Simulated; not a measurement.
**Zone-centre phonons of SnS at 50 GPa: input and output**

These are results of DFT PBEsol, scalar-relativistic, plane waves, PAW, not measurements.

Launched with:
```bash
dft run input.yaml --threads 1 --pin off --max-ram 3072MiB --backend cpu --events-out ev --progress --plain --runs-dir out
```

Input (bare energies are in eV):
```yaml
crystal:
  lattice:
    - [0.0, 2.5297797882, 2.5297797882]
    - [2.5297797882, 0.0, 2.5297797882]
    - [2.5297797882, 2.5297797882, 0.0]
  atoms:
    - { symbol: Sn, position: [0.5, 0.5, 0.5] }
    - { symbol: S, position: [0.0, 0.0, 0.0] }
basis:
  ecutwfc: 420
kpoints:
  mp_grid: { grid: [12, 12, 12] }
hamiltonian:
  xc: pbesol
scf:
  occupations: { method: gaussian, width: 0.01 }
output:
  eigenvalues: true
phonons:
  method: dfpt
  eigenvectors: true
```

The end of the output:
```
--- Phonons (Γ-DFPT): 2 representative perturbations + reference, on 163 of 1728 k-points (Σ response iterations 6) ---
  k mesh reduced under 8 symmetry operations, with k and −k counted as one. Each operation leaves every solved perturbation unchanged. A smaller set is not used because it would not reduce the number of displacements ...
  ASR residual: 1.042e-5 → 0.000e0 eV/Å²; symmetrization residual: 2.787e-6 eV/Å²
  ASR residual per site (eV/Å²): 1.04e-5 8.70e-6
  Γ frequencies (cm⁻¹): 0.00 0.00 0.00 271.70 271.70 271.70
  non-analytic LO–TO correction: not included (Born effective charges unavailable; polar crystals: no LO–TO splitting at Γ)
```

Time: 19 s on 1 thread of AMD EPYC 7R43 64-Core Processor (Zen 3) (shared host), peak memory 0.59 GiB.

In a metal, frequencies and elastic constants depend on the k mesh and the smearing, soft modes and shear constants most. Spin–orbit coupling is left out, which matters for heavy elements. Other phases may be more stable at this pressure. A semilocal functional can close a gap that the real compound has.

This rock-salt form isn't the usual stable structure of the compound at low pressure.